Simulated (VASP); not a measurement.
Crystal: TmN.

```
Tm N
1.0
     0.00000    2.40450    2.40450
     2.40450    0.00000    2.40450
     2.40450    2.40450    0.00000
Tm N
1 1
Direct
  0.00000 0.00000 0.00000
  0.50000 0.50000 0.50000
```

Base run:

- Program: VASP 6.6.1
- Functional: PBE
- Potentials or basis: VASP PAW PBE potentials, release 64 (Tm, N)
- Cutoff: 520 eV
- k mesh: 8 × 8 × 8
- Occupations: fermi-dirac, width 0.05 eV
- Spin: collinear spin, typed start
- Starting moments: [2.0, 0.0] μB

Its results: pressure 1.7 GPa; site moments Tm +1.71; N +0.11 μB.

Task: The run is repeated on the same cell with these changes: moments at the start from [2.0, 0.0] to [3.09, 0.0]; fixed moment from none to 3.09 μB. What comes out?

Result: Pressure 0.8 GPa; site moments Tm +2.25; N +0.37 μB.

Caveats: the magnetic or orbital state may not be the lowest; the total moment is fixed, so each spin has its own Fermi level (some runs).

Timing: of two timed runs behind this (PBE single point; inputs of 2 atoms), the shorter took 93 s of wall time and the longer 1.7 min, on one MPI rank of Intel Xeon Platinum 8488C (Sapphire Rapids). Launch command: `mpirun -np 1 vasp_std > vasp.out`. The hosts were shared, so the times are rough.
